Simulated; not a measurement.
Runs of the program on CO2. It takes space group Cmce (No. 64, orthorhombic). Conventional cell: a = 5.272 Å, b = 4.775 Å, c = 6.587 Å, α = 90.00°, β = 90.00°, γ = 90.00°. Around O (site symmetry m) lie 1 C at 1.17 Å. C (site symmetry 2/m) has 2 O at 1.17 Å as nearest neighbours. The cell comes from a database or a generator and needn't be the stable form of this composition.

```csv
task,level,cell,k mesh,cutoff (eV),smearing,gap on the mesh (eV),pressure (GPa),relaxed volume (Å³/atom)
phonons,PBE,as given,6 × 6 × 4,420,fixed,6.64,-,-
relaxation of cell and atoms,LDA,relaxed,8 × 8 × 4,420,fermi-dirac 0.05 eV,6.48,0.0,(a)
relaxation of cell and atoms,PBEsol,relaxed,8 × 8 × 4,420,fermi-dirac 0.05 eV,(b),0.0,16.94
relaxation of cell and atoms,r2SCAN,relaxed,8 × 8 × 4,500,fermi-dirac 0.05 eV,7.27,0.0,14.64
relaxation of cell and atoms,PBE,relaxed,8 × 8 × 4,420,fermi-dirac 0.05 eV,6.48,0.0,19.06
```

Alike in all rows: potentials or basis built-in PAW; no spin polarisation.

Problem. Estimate the missing entries.

Solution. (a) 12.34; (b) 6.52.

Caveats: the plane-wave basis is chosen anew once the cell has moved, so the energies of steps on either side of that aren't comparable (some runs); the PAW data sets come from PBE, with cores solved anew for the run's functional, which leaves a small shift of forces and pressure (some runs); the volume moved by over 15 % (some runs).

A k mesh can miss the band edges.

Wall times: LDA cell relaxation (6 atoms), 48 s; r2SCAN cell relaxation (6 atoms), 67 s; PBE phonon run, 77 s; PBEsol cell relaxation (6 atoms), 85 s; PBE cell relaxation (6 atoms), 1.7 min. They ran on 2 threads of Intel Xeon at 2.7 GHz. The times give a sense of scale, and aren't a controlled comparison. The hosts were shared, so the times are rough. The program was a development build.
